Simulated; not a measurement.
# SrGaGeH: relaxation and set-up runs, part 2 of 3

Aim: relax SrGaGeH, then run the references that a scan would need.

DFT PBE, scalar-relativistic, plane waves, PAW. Earlier steps stand in the parts before.

### Step 3. The relaxation

File input.yaml:

```yaml
crystal:
  lattice:
    - [4.2221017938, 0.0, 0.0]
    - [-2.1110508969, 3.6564474108, 0.0]
    - [0.0, 0.0, 4.9691]
  atoms:
    - { symbol: Sr, position: [0.0, 0.0, 0.0] }
    - { symbol: Ga, position: [0.6666666667, 0.3333333333, 0.5585] }
    - { symbol: Ge, position: [0.3333333333, 0.6666666667, 0.4402] }
    - { symbol: H, position: [0.6666666667, 0.3333333333, 0.9056] }
basis:
  ecutwfc: 520.0
kpoints:
  mp_grid: { grid: [12, 12, 8] }
hamiltonian:
  xc: pbe
scf:
  occupations: { method: gaussian, width: 0.02 }
output:
  forces: true
  stress: true
  eigenvalues: true
relax:
  adjacent_minimum: "off"
  f_tol: 0.005
  max_steps: 80
  cell: { stress_tol: 0.05 }
```

Launch:

```sh
$ dft run input.yaml --threads 1 --pin off --max-ram 2048MiB --backend cpu --events-out ev --progress --plain --runs-dir out
```

The log of the run:

```text
Warning: RAYON_NUM_THREADS=1 ignored (pool sized by the plan → 1); use --threads N
Engine: dft, x86_64-unknown-linux-gnu
Pseudopotentials: kind: paw
Pseudopotential: Sr, paw, valence charge 10, recommended cutoff 420 eV (normal), Sr.paw
Pseudopotential: Ga, paw, valence charge 13, recommended cutoff 420 eV (normal), Ga.paw
Pseudopotential: Ge, paw, valence charge 14, recommended cutoff 420 eV (normal), Ge.paw
Pseudopotential: H, paw, valence charge 1, recommended cutoff 420 eV (normal), H.paw
Functional definition: PBE
  parameter kappa = 0.804
  parameter beta = 0.06672455060314922
  exchange = pbe_x(kappa = kappa, mu = beta*pi^2/3)
  correlation = pbe_c(beta = beta)
Crystal: 4 atoms, lattice volume = 76.712 Å³
Basis set: ecut = 520 eV, 2053 PW (Γ), exchange–correlation on 64×64×80 points (8 copies of the dense FFT grid, shifted against one another)
Bands: 23, of which v1, the nominal top of the filled ones, is band 19 counted from 1 (18 counted from 0)
Symmetry: 6 space group operations
Space group: P3m1 (ITA 156), of the structure as read, at distance tolerance 4.2e-5 Å
k-points: 131 of 1152 (time reversal used)
Non-local potential: Sr, projectors of the file, l = 0: 3, l = 1: 2, l = 2: 2
Non-local potential: Ga, projectors of the file, l = 0: 2, l = 1: 2, l = 2: 3, l = 3: 1
Non-local potential: Ge, projectors of the file, l = 0: 2, l = 1: 2, l = 2: 3, l = 3: 1
Non-local potential: H, projectors of the file, l = 0: 2, l = 1: 1
PAW form: soft (Blöchl's): semilocal exchange-correlation on the pseudo side does not see the compensation charge
PAW one-centre angular grid: Sr, 110 points (default); XC on 64 Gauss nodes
PAW one-centre angular grid: Ga, 590 points (default); XC on 64 Gauss nodes
PAW one-centre angular grid: Ge, 590 points (default); XC on 64 Gauss nodes
PAW one-centre angular grid: H, 110 points (default); XC on 64 Gauss nodes
Initial density: superposition of atomic densities (neutral atoms: chi_scale 0, normalization atom), corrected by the library's trained network
Initial wavefunctions: pseudopotential atomic-orbital guess
Functional: x = pbe(κ = 0.804, μ = 0.2195149727645171), c = pbe(β = 0.06672455060314922)
SCF iter   1: F=—  HF=-11640.022647 eV  |F-HF|=—  |Δ(HF+E_count)|=         —  Δρ=2.74e-3  dr2=6.69e-3  ethr=1.77e-3  ⟨swp⟩=7.7  Hψ=16465  notcnv=0
preconditioner: auto → Resta (q_TF=auto, 2.427 Å⁻¹)  ε∞=3.0  [insulator: Δε(μ)=0.509 eV  Ē_g=17.794 eV  σ=0.020 eV  W_gap=1.00  n_scr=20 (ndim 8)  ℏωp=25.4 eV  f_vac=0.000  D(μ)=0.00/eV (n_scr^D=0)  ε∞_Penn≈3.0]
SCF iter   2: F=—  HF=-11640.021976 eV  |F-HF|=—  |Δ(HF+E_count)|=   6.71e-4  Δρ=1.56e-3  dr2=2.17e-3  ethr=1.76e-5  ⟨swp⟩=2.1  Hψ=6300  notcnv=0
SCF iter   3: F=—  HF=-11640.022124 eV  |F-HF|=—  |Δ(HF+E_count)|=   1.48e-4  Δρ=7.94e-4  dr2=4.22e-4  ethr=5.70e-6  ⟨swp⟩=2.0  Hψ=5731  notcnv=0
SCF iter   4: F=—  HF=-11640.021751 eV  |F-HF|=—  |Δ(HF+E_count)|=   3.74e-4  Δρ=1.96e-4  dr2=5.45e-5  ethr=1.11e-6  ⟨swp⟩=2.0  Hψ=5747  notcnv=0
SCF iter   5: F=—  HF=-11640.021747 eV  |F-HF|=—  |Δ(HF+E_count)|=   3.57e-6  Δρ=7.64e-5  dr2=6.45e-6  ethr=1.43e-7  ⟨swp⟩=2.0  Hψ=5371  notcnv=0
SCF iter   6: F=—  HF=-11640.021749 eV  |F-HF|=—  |Δ(HF+E_count)|=   1.59e-6  Δρ=3.69e-5  dr2=9.86e-7  ethr=1.70e-8  ⟨swp⟩=2.0  Hψ=5371  notcnv=0
SCF iter   7: F=—  HF=-11640.021749 eV  |F-HF|=—  |Δ(HF+E_count)|=   3.53e-7  Δρ=1.19e-5  dr2=1.02e-7  ethr=2.59e-9  ⟨swp⟩=2.0  Hψ=5371  notcnv=0
SCF iter   8: F=-11640.021749 eV  HF=-11640.021749 eV  |F-HF|=1.11e-9  |Δ(HF+E_count)|=   7.84e-8  Δρ=1.81e-6  dr2=2.78e-9  ethr=2.63e-10  ⟨swp⟩=5.1  Hψ=12974  notcnv=0
SCF 1 converged in 8 iterations: F = -11640.021749 eV  dr2 = 2.78e-9
relax step   1: F+E_penalty+E_count = -11640.02174864 eV  Δ(F+E_penalty+E_count) = +0.000e0 eV  max|allowed force component| = 1.822e-1 eV/Å  Δτ_max = 0.0000 Å  P = +1.394 GPa  Ω = 76.712 Å³  (8 SCF iters, dr2 threshold 1.00e-7 eV, accepted)
Crystal: 4 atoms, lattice volume = 78.941 Å³
Basis set: ecut = 520 eV, 2089 PW (Γ), exchange–correlation on 64×64×80 points (8 copies of the dense FFT grid, shifted against one another)
Initial density: handed on by an earlier stage of this run
Initial wavefunctions: those handed on with the density
iter 1 solved again at ethr=2.34e-5 eV; its pass at ethr=3.10e-3 eV (dr2=8.90e-3 eV) is discarded
SCF iter   1: F=—  HF=-11640.032181 eV  |F-HF|=—  |Δ(HF+E_count)|=         —  Δρ=2.34e-3  dr2=9.07e-3  ethr=2.34e-5  ⟨swp⟩=2.6  Hψ=19069  notcnv=0
preconditioner: auto → Resta (q_TF=auto, 2.415 Å⁻¹)  ε∞=3.0  [insulator: Δε(μ)=0.296 eV  Ē_g=17.770 eV  σ=0.020 eV  W_gap=1.00  n_scr=20 (ndim 8)  ℏωp=25.1 eV  f_vac=0.000  D(μ)=0.00/eV (n_scr^D=0)  ε∞_Penn≈3.0]
SCF iter   2: F=—  HF=-11640.029764 eV  |F-HF|=—  |Δ(HF+E_count)|=   2.42e-3  Δρ=1.02e-3  dr2=1.43e-3  ethr=2.34e-5  ⟨swp⟩=2.1  Hψ=3979  notcnv=0
SCF iter   3: F=—  HF=-11640.029413 eV  |F-HF|=—  |Δ(HF+E_count)|=   3.52e-4  Δρ=3.49e-4  dr2=7.75e-5  ethr=3.76e-6  ⟨swp⟩=2.0  Hψ=4977  notcnv=0
SCF iter   4: F=—  HF=-11640.029381 eV  |F-HF|=—  |Δ(HF+E_count)|=   3.11e-5  Δρ=1.64e-4  dr2=1.68e-5  ethr=2.04e-7  ⟨swp⟩=2.0  Hψ=5371  notcnv=0
SCF iter   5: F=—  HF=-11640.029384 eV  |F-HF|=—  |Δ(HF+E_count)|=   2.45e-6  Δρ=4.17e-5  dr2=1.77e-6  ethr=4.43e-8  ⟨swp⟩=2.8  Hψ=5861  notcnv=0
SCF iter   6: F=-11640.029384 eV  HF=-11640.029384 eV  |F-HF|=1.57e-7  |Δ(HF+E_count)|=   6.79e-8  Δρ=1.89e-5  dr2=2.97e-7  ethr=1.05e-9  ⟨swp⟩=7.5  Hψ=15573  notcnv=0
SCF 2 converged in 6 iterations: F = -11640.029384 eV  dr2 = 2.97e-7
relax step   2: F+E_penalty+E_count = -11640.02938369 eV  Δ(F+E_penalty+E_count) = -7.635e-3 eV  max|allowed force component| = 1.017e-1 eV/Å  Δτ_max = 0.0332 Å  P = -0.092 GPa  Ω = 78.941 Å³  energy of the carried Pulay correction = -1.217e-4 eV  (6 SCF iters, dr2 threshold 4.00e-7 eV, accepted)
Crystal: 4 atoms, lattice volume = 79.345 Å³
iter 1 solved again at ethr=2.76e-5 eV; its pass at ethr=3.10e-3 eV (dr2=1.05e-2 eV) is discarded
SCF iter   1: F=—  HF=-11640.032840 eV  |F-HF|=—  |Δ(HF+E_count)|=         —  Δρ=2.45e-3  dr2=1.14e-2  ethr=2.76e-5  ⟨swp⟩=2.3  Hψ=17647  notcnv=0
preconditioner: auto → Resta (q_TF=auto, 2.413 Å⁻¹)  ε∞=3.0  [insulator: Δε(μ)=0.376 eV  Ē_g=17.718 eV  σ=0.020 eV  W_gap=1.00  n_scr=20 (ndim 8)  ℏωp=25.0 eV  f_vac=0.000  D(μ)=0.00/eV (n_scr^D=0)  ε∞_Penn≈3.0]
SCF iter   2: F=—  HF=-11640.029954 eV  |F-HF|=—  |Δ(HF+E_count)|=   2.89e-3  Δρ=1.22e-3  dr2=2.04e-3  ethr=2.76e-5  ⟨swp⟩=2.4  Hψ=3968  notcnv=0
SCF iter   3: F=—  HF=-11640.029437 eV  |F-HF|=—  |Δ(HF+E_count)|=   5.17e-4  Δρ=3.18e-4  dr2=5.20e-5  ethr=5.36e-6  ⟨swp⟩=2.0  Hψ=5235  notcnv=0
SCF iter   4: F=—  HF=-11640.029429 eV  |F-HF|=—  |Δ(HF+E_count)|=   8.29e-6  Δρ=1.33e-4  dr2=1.17e-5  ethr=1.37e-7  ⟨swp⟩=2.0  Hψ=5285  notcnv=0
SCF iter   5: F=—  HF=-11640.029421 eV  |F-HF|=—  |Δ(HF+E_count)|=   7.48e-6  Δρ=3.33e-5  dr2=9.95e-7  ethr=3.07e-8  ⟨swp⟩=2.0  Hψ=5371  notcnv=0
SCF iter   6: F=-11640.029421 eV  HF=-11640.029421 eV  |F-HF|=2.05e-8  |Δ(HF+E_count)|=   9.77e-8  Δρ=1.42e-5  dr2=9.74e-8  ethr=1.05e-9  ⟨swp⟩=7.1  Hψ=15463  notcnv=0
SCF 3 converged in 6 iterations: F = -11640.029421 eV  dr2 = 9.74e-8
relax step   3: F+E_penalty+E_count = -11640.02942120 eV  Δ(F+E_penalty+E_count) = -3.751e-5 eV  max|allowed force component| = 9.261e-2 eV/Å  Δτ_max = 0.0500 Å  P = -0.336 GPa  Ω = 79.345 Å³  energy of the carried Pulay correction = -1.434e-4 eV  (6 SCF iters, dr2 threshold 4.00e-7 eV, accepted)
Crystal: 4 atoms, lattice volume = 78.416 Å³
iter 1 solved again at ethr=8.17e-6 eV; its pass at ethr=3.10e-3 eV (dr2=3.10e-3 eV) is discarded
SCF iter   1: F=—  HF=-11640.031869 eV  |F-HF|=—  |Δ(HF+E_count)|=         —  Δρ=1.75e-3  dr2=3.44e-3  ethr=8.17e-6  ⟨swp⟩=2.9  Hψ=18209  notcnv=0
preconditioner: auto → Resta (q_TF=auto, 2.418 Å⁻¹)  ε∞=3.0  [insulator: Δε(μ)=0.443 eV  Ē_g=17.700 eV  σ=0.020 eV  W_gap=1.00  n_scr=20 (ndim 8)  ℏωp=25.2 eV  f_vac=0.000  D(μ)=0.00/eV (n_scr^D=0)  ε∞_Penn≈3.0]
SCF iter   2: F=—  HF=-11640.030977 eV  |F-HF|=—  |Δ(HF+E_count)|=   8.92e-4  Δρ=8.56e-4  dr2=6.79e-4  ethr=8.17e-6  ⟨swp⟩=2.0  Hψ=3960  notcnv=0
SCF iter   3: F=—  HF=-11640.030800 eV  |F-HF|=—  |Δ(HF+E_count)|=   1.77e-4  Δρ=2.62e-4  dr2=3.94e-5  ethr=1.79e-6  ⟨swp⟩=2.0  Hψ=4445  notcnv=0
SCF iter   4: F=—  HF=-11640.030771 eV  |F-HF|=—  |Δ(HF+E_count)|=   2.89e-5  Δρ=9.47e-5  dr2=6.79e-6  ethr=1.04e-7  ⟨swp⟩=2.0  Hψ=5371  notcnv=0
SCF iter   5: F=—  HF=-11640.030772 eV  |F-HF|=—  |Δ(HF+E_count)|=   1.28e-6  Δρ=2.96e-5  dr2=6.41e-7  ethr=1.79e-8  ⟨swp⟩=2.0  Hψ=5371  notcnv=0
SCF iter   6: F=-11640.030772 eV  HF=-11640.030772 eV  |F-HF|=4.41e-8  |Δ(HF+E_count)|=   2.57e-7  Δρ=1.24e-5  dr2=9.77e-8  ethr=1.05e-9  ⟨swp⟩=7.0  Hψ=14683  notcnv=0
SCF 4 converged in 6 iterations: F = -11640.030772 eV  dr2 = 9.77e-8
relax step   4: F+E_penalty+E_count = -11640.03077191 eV  Δ(F+E_penalty+E_count) = -1.351e-3 eV  max|allowed force component| = 9.669e-2 eV/Å  Δτ_max = 0.0331 Å  P = +0.157 GPa  Ω = 78.416 Å³  energy of the carried Pulay correction = -9.332e-5 eV  (6 SCF iters, dr2 threshold 4.00e-7 eV, accepted)
Crystal: 4 atoms, lattice volume = 78.175 Å³
Basis set: ecut = 520 eV, 2077 PW (Γ), exchange–correlation on 64×64×80 points (8 copies of the dense FFT grid, shifted against one another)
iter 1 solved again at ethr=2.16e-6 eV; its pass at ethr=3.10e-3 eV (dr2=8.20e-4 eV) is discarded
SCF iter   1: F=—  HF=-11640.031879 eV  |F-HF|=—  |Δ(HF+E_count)|=         —  Δρ=8.05e-4  dr2=7.26e-4  ethr=2.16e-6  ⟨swp⟩=2.3  Hψ=18270  notcnv=0
preconditioner: auto → Resta (q_TF=auto, 2.419 Å⁻¹)  ε∞=3.0  [insulator: Δε(μ)=0.438 eV  Ē_g=17.728 eV  σ=0.020 eV  W_gap=1.00  n_scr=20 (ndim 8)  ℏωp=25.2 eV  f_vac=0.000  D(μ)=0.00/eV (n_scr^D=0)  ε∞_Penn≈3.0]
SCF iter   2: F=—  HF=-11640.031706 eV  |F-HF|=—  |Δ(HF+E_count)|=   1.73e-4  Δρ=4.28e-4  dr2=1.69e-4  ethr=1.91e-6  ⟨swp⟩=2.0  Hψ=3424  notcnv=0
SCF iter   3: F=—  HF=-11640.031667 eV  |F-HF|=—  |Δ(HF+E_count)|=   3.84e-5  Δρ=1.18e-4  dr2=7.89e-6  ethr=4.46e-7  ⟨swp⟩=2.0  Hψ=4323  notcnv=0
SCF iter   4: F=—  HF=-11640.031661 eV  |F-HF|=—  |Δ(HF+E_count)|=   6.62e-6  Δρ=4.03e-5  dr2=1.33e-6  ethr=2.08e-8  ⟨swp⟩=2.0  Hψ=5371  notcnv=0
SCF iter   5: F=-11640.031661 eV  HF=-11640.031661 eV  |F-HF|=1.47e-7  |Δ(HF+E_count)|=   1.73e-7  Δρ=1.22e-5  dr2=1.25e-7  ethr=1.05e-9  ⟨swp⟩=7.0  Hψ=14561  notcnv=0
SCF 5 converged in 5 iterations: F = -11640.031661 eV  dr2 = 1.25e-7
relax step   5: F+E_penalty+E_count = -11640.03166059 eV  Δ(F+E_penalty+E_count) = -8.887e-4 eV  max|allowed force component| = 4.475e-2 eV/Å  Δτ_max = 0.0122 Å  P = +0.193 GPa  Ω = 78.175 Å³  energy of the carried Pulay correction = -8.027e-5 eV  (5 SCF iters, dr2 threshold 4.00e-7 eV, accepted)
Crystal: 4 atoms, lattice volume = 78.629 Å³
iter 1 solved again at ethr=1.45e-6 eV; its pass at ethr=3.10e-3 eV (dr2=5.51e-4 eV) is discarded
SCF iter   1: F=—  HF=-11640.032470 eV  |F-HF|=—  |Δ(HF+E_count)|=         —  Δρ=7.27e-4  dr2=5.15e-4  ethr=1.45e-6  ⟨swp⟩=2.0  Hψ=17530  notcnv=0
preconditioner: auto → Resta (q_TF=auto, 2.417 Å⁻¹)  ε∞=3.0  [insulator: Δε(μ)=0.385 eV  Ē_g=17.742 eV  σ=0.020 eV  W_gap=1.00  n_scr=20 (ndim 8)  ℏωp=25.1 eV  f_vac=0.000  D(μ)=0.00/eV (n_scr^D=0)  ε∞_Penn≈3.0]
SCF iter   2: F=—  HF=-11640.032334 eV  |F-HF|=—  |Δ(HF+E_count)|=   1.36e-4  Δρ=3.47e-4  dr2=9.55e-5  ethr=1.36e-6  ⟨swp⟩=2.0  Hψ=3451  notcnv=0
SCF iter   3: F=—  HF=-11640.032315 eV  |F-HF|=—  |Δ(HF+E_count)|=   1.82e-5  Δρ=9.43e-5  dr2=5.06e-6  ethr=2.51e-7  ⟨swp⟩=2.0  Hψ=5371  notcnv=0
SCF iter   4: F=—  HF=-11640.032312 eV  |F-HF|=—  |Δ(HF+E_count)|=   3.45e-6  Δρ=3.17e-5  dr2=7.56e-7  ethr=1.33e-8  ⟨swp⟩=2.0  Hψ=5371  notcnv=0
SCF iter   5: F=-11640.032312 eV  HF=-11640.032312 eV  |F-HF|=1.20e-7  |Δ(HF+E_count)|=   1.71e-7  Δρ=1.07e-5  dr2=9.22e-8  ethr=3.39e-10  ⟨swp⟩=7.0  Hψ=15903  notcnv=0
SCF 6 converged in 5 iterations: F = -11640.032312 eV  dr2 = 9.22e-8
relax step   6: F+E_penalty+E_count = -11640.03231188 eV  Δ(F+E_penalty+E_count) = -6.513e-4 eV  max|allowed force component| = 4.487e-3 eV/Å  Δτ_max = 0.0115 Å  P = -0.023 GPa  Ω = 78.629 Å³  energy of the carried Pulay correction = -1.049e-4 eV  (5 SCF iters, dr2 threshold 1.29e-7 eV, accepted)
Initial wavefunctions: pseudopotential atomic-orbital guess (no wavefunctions were taken with the density)
iter 1 solved again at ethr=6.59e-7 eV; its pass at ethr=3.10e-3 eV (dr2=2.51e-4 eV) is discarded
SCF iter   1: F=—  HF=-11640.032371 eV  |F-HF|=—  |Δ(HF+E_count)|=         —  Δρ=7.38e-5  dr2=2.17e-7  ethr=6.59e-7  ⟨swp⟩=3.1  Hψ=24985  notcnv=0
eigensolver tolerance schedule: the retry pair's looser diagonalisation over-reported the residual by 1153.01 of it (diagonalisation noise at 0.33 of the residual, at the tolerance the schedule requests for it); recorded, not acted on — ethr = c·dr2/N_el stays at c = 1.0e-1
preconditioner: auto → Resta (q_TF=auto, 2.417 Å⁻¹)  ε∞=3.0  [insulator: Δε(μ)=0.393 eV  Ē_g=17.729 eV  σ=0.020 eV  W_gap=1.00  n_scr=20 (ndim 8)  ℏωp=25.1 eV  f_vac=0.000  D(μ)=0.00/eV (n_scr^D=0)  ε∞_Penn≈3.0]
SCF iter   2: F=—  HF=-11640.032417 eV  |F-HF|=—  |Δ(HF+E_count)|=   4.57e-5  Δρ=3.71e-5  dr2=5.63e-8  ethr=5.71e-10  ⟨swp⟩=3.1  Hψ=7379  notcnv=0
SCF iter   3: F=—  HF=-11640.032428 eV  |F-HF|=—  |Δ(HF+E_count)|=   1.11e-5  Δρ=1.82e-5  dr2=1.97e-8  ethr=1.48e-10  ⟨swp⟩=2.0  Hψ=5369  notcnv=0
SCF iter   4: F=—  HF=-11640.032431 eV  |F-HF|=—  |Δ(HF+E_count)|=   3.34e-6  Δρ=1.31e-6  dr2=1.08e-9  ethr=5.18e-11  ⟨swp⟩=2.0  Hψ=4310  notcnv=0
SCF iter   5: F=—  HF=-11640.032431 eV  |F-HF|=—  |Δ(HF+E_count)|=   7.78e-9  Δρ=1.20e-6  dr2=2.63e-10  ethr=2.85e-12  ⟨swp⟩=2.0  Hψ=5371  notcnv=0
SCF iter   6: F=-11640.032431 eV  HF=-11640.032431 eV  |F-HF|=3.00e-10  |Δ(HF+E_count)|=   1.30e-8  Δρ=2.71e-7  dr2=3.79e-11  ethr=1.00e-12  ⟨swp⟩=3.1  Hψ=12829  notcnv=0
SCF 7 converged in 6 iterations: F = -11640.032431 eV  dr2 = 3.79e-11
relax step   7: F+E_penalty+E_count = -11640.03243135 eV  Δ(F+E_penalty+E_count) = -1.195e-4 eV  max|allowed force component| = 4.512e-3 eV/Å  Δτ_max = 0.0000 Å  P = -0.020 GPa  Ω = 78.629 Å³  stress off target by 2.77e-2 GPa  SCF on the basis re-selected at this cell (its energy is not comparable with the rows above)  (6 SCF iters)
basis re-selected at this cell: Δ(F+E_penalty+E_count) = -1.195e-4 eV, ΔP = +0.002 GPa vs the last step (what re-selecting the basis moved, of the pressure what is left beyond the Pulay correction that the steps carried, after the strain that the cell walked since its last selection, with what the two solves' SCF thresholds leave and, on support functions, any second-order correction that the steps lacked; it is no measure of the basis error at this ecutwfc). This SCF's stress stands 2.77e-2 GPa from its target on what of the cell is left free (relax.cell.stress_tol is 5.00e-2 GPa) and its largest allowed force component is 4.51e-3 eV/Å (relax.f_tol is 5.00e-3 eV/Å): within both
SCF converged after 6 iterations
Free energy (F): -11640.032431 eV
Harris-Foulkes:  -11640.032431 eV  (|F-HF|=3.00e-10)
Internal energy: -11640.032431 eV  (E = F + TS)
E sigma→0 (E₀):  -11640.032431 eV
Fermi energy:    8.605099 eV
--- Per-component energies (eV) ---
  E_band       = -284.966776
  E_kinetic    = 485.942183
  E_local      = -5348.172311  (includes V_loc(G=0)·N_el)
  E_nonlocal   = 1045.114860
  E_hartree    = 2296.767016
  E_xc         = -327.656118
  E_vxc        = -297.232435  (∫ρ·V_xc dr)
  E_paw        = -6702.940655  (= ΣΔE_a)
  E_vpaw       = -764.152999  (= ΣTr[D̂ρ^β])
  E_aug_tail   = -0.000289  (compensation charges beyond the density's cutoff)
  E_ewald      = -3089.087117
  E_smearing   = -0.000000  (= −TS)
  E_closure    = -0.000000  (closes the sum)
  Σ components = -11640.032431   (vs F -11640.032431, Δ=0.00e0)
--- Forces (eV/Å), atoms counted from 1 ---
  atom   1  Sr     0.00000000     0.00000000    -0.00004176
  atom   2  Ga     0.00000000     0.00000000     0.00192842
  atom   3  Ge     0.00000000     0.00000000     0.00262460
  atom   4  H      0.00000000     0.00000000    -0.00451184
  max |Σ_I F_I| component: 5.78e-7 eV/Å
--- Stress (GPa, compression-positive) ---
       -0.016821       0.000000       0.000000
        0.000000      -0.016821       0.000000
        0.000000       0.000000      -0.027665
  P = ⅓ Tr σ = -0.0204 GPa (-0.204 kbar)
--- Band table (eV; the first three rows and the last of 131) ---
  k-point 0: bands = ["-26.9641", "-15.4624", "-15.4624", "-15.4051", "-15.4051", "-15.3923", "-9.0754", "-8.9072", "-8.9072", "-6.4641", "-6.3988", "-6.3988", "-6.3649", "-6.3649", "-1.9118", "3.5978", "6.6333", "7.8941", "7.8941", "9.1195", "11.8261", "11.8261", "12.5535"]
  k-point 1: bands = ["-26.9640", "-15.4624", "-15.4624", "-15.4051", "-15.4051", "-15.3923", "-9.0838", "-8.9069", "-8.9069", "-6.4633", "-6.3990", "-6.3990", "-6.3648", "-6.3648", "-1.8447", "3.3391", "6.8748", "7.9509", "7.9509", "9.1810", "11.4138", "11.4138", "12.4576"]
  k-point 2: bands = ["-26.9637", "-15.4623", "-15.4623", "-15.4052", "-15.4052", "-15.3921", "-9.1041", "-8.9060", "-8.9060", "-6.4612", "-6.3994", "-6.3994", "-6.3646", "-6.3646", "-1.6692", "2.7982", "7.3995", "8.1047", "8.1047", "9.2646", "10.8606", "10.8606", "11.9120"]
  k-point 130: bands = ["-26.9501", "-15.4614", "-15.4612", "-15.4065", "-15.4055", "-15.3896", "-9.0700", "-9.0631", "-9.0385", "-6.4323", "-6.4155", "-6.3899", "-6.3640", "-6.3565", "0.5065", "1.3717", "4.3223", "5.3978", "7.0966", "10.7479", "12.3052", "12.6200", "13.3364"]
--- Relaxed structure (6 steps of the walk, 6 accepted, 1 SCFs on fresh bases) ---
  F+E_penalty+E_count = -11640.03243135 eV   max|allowed force component| = 4.512e-3 eV/Å   (the final SCF, on the basis selected at the relaxed cell)
  cell:  # Å, volume = 78.6289 Å³
    - [4.254288604681878, -5.103279190280919e-34, -1.0206558380561838e-33]
    - [-2.127144302340939, 3.684322006685159, -7.665875510539257e-33]
    - [-1.2012360602790142e-33, -1.1111433557580882e-32, 5.0164647958207365]
  atoms:
    - { symbol: Sr, position: [-3.238150488543893e-17, -1.8503717076008884e-17, 1.2468494088512669e-5] }
    - { symbol: Ga, position: [0.6666666666666667, 0.33333333333333337, 0.5580959902023109] }
    - { symbol: Ge, position: [0.33333333333333337, 0.6666666666666669, 0.436601722162574] }
    - { symbol: H, position: [0.6666666666666667, 0.33333333333333337, 0.9095898191410261] }
```

Run time: 8.2 min. Hardware: 1 thread of Intel Xeon at 2.50GHz (Skylake/Cascade Lake), shared host; peak memory 0.6 GiB.

Relaxation path:

```csv
step,E - E(step 1) (eV/cell),largest force component (eV/Å),pressure (GPa),volume (Å³)
1,0.0000,0.1822,1.39,76.71
2,-0.0076,0.1017,-0.09,78.94
3,-0.0077,0.0926,-0.34,79.35
4,-0.0090,0.0967,0.16,78.42
5,-0.0099,0.0448,0.19,78.18
6,-0.0106,0.0045,-0.02,78.63
7,-0.0107,0.0045,-0.02,78.63
```

Step 1 is the start. Step 7 repeats the geometry before it on a plane-wave basis chosen anew for that cell, so its energy need not be comparable with the rows above.

|  | before | after | change |
| --- | --- | --- | --- |
| a (Å) | 4.222 | 4.254 | +0.8 % |
| b (Å) | 4.222 | 4.254 | +0.8 % |
| c (Å) | 4.969 | 5.016 | +1.0 % |
| volume (Å³/atom) | 19.18 | 19.66 | +2.5 % |
| shortest distance (Å) | 1.725 | 1.763 | +2.2 % |
| space group (0.01 Å) | P3m1 | P3m1 | same |

The run keeps the 6 symmetry operations of the start, so it could not have lowered the symmetry.

### Step 4. Reference run

File input.yaml:

```yaml
crystal:
  lattice:
    - [4.2542886047, 0.0, 0.0]
    - [-2.1271443023, 3.6843220067, 0.0]
    - [0.0, 0.0, 5.0164647958]
  atoms:
    - { symbol: Sr, position: [0.0, 0.0, 1.24685e-05] }
    - { symbol: Ga, position: [0.6666666667, 0.3333333333, 0.5580959902] }
    - { symbol: Ge, position: [0.3333333333, 0.6666666667, 0.4366017222] }
    - { symbol: H, position: [0.6666666667, 0.3333333333, 0.9095898191] }
basis:
  ecutwfc: 520.0
kpoints:
  mp_grid: { grid: [9, 9, 8] }
hamiltonian:
  xc: pbe
scf:
  occupations: { method: gaussian, width: 0.03 }
output:
  forces: true
  stress: true
  eigenvalues: true
```

Launch:

```sh
$ dft run input.yaml --threads 1 --pin off --max-ram 2048MiB --backend cpu --events-out ev --progress --plain --runs-dir out
```

The log of the run, shortened:

```text
Warning: RAYON_NUM_THREADS=1 ignored (pool sized by the plan → 1); use --threads N
[...]
[... 5 set-up lines as earlier in the session ...]
[...]
  atom   1  Sr     0.00000000    -0.00000000     0.00114739
  atom   2  Ga    -0.00000000     0.00000000     0.00229884
  atom   3  Ge    -0.00000000    -0.00000000     0.00171322
  atom   4  H      0.00000000     0.00000000    -0.00514024
[...]
--- Stress (GPa, compression-positive) ---
       -0.017295       0.000000       0.000000
        0.000000      -0.017295       0.000000
       -0.000000       0.000000      -0.057452
  P = ⅓ Tr σ = -0.0307 GPa (-0.307 kbar)
--- Band table (eV; the first three rows and the last of 81) ---
[... band rows left out ...]
[...]
```

Wall time 40 s (1 thread of Intel Xeon at 2.50GHz (Skylake/Cascade Lake), shared host); peak memory 0.48 GiB.

(Part 2 of 3 ends here.)
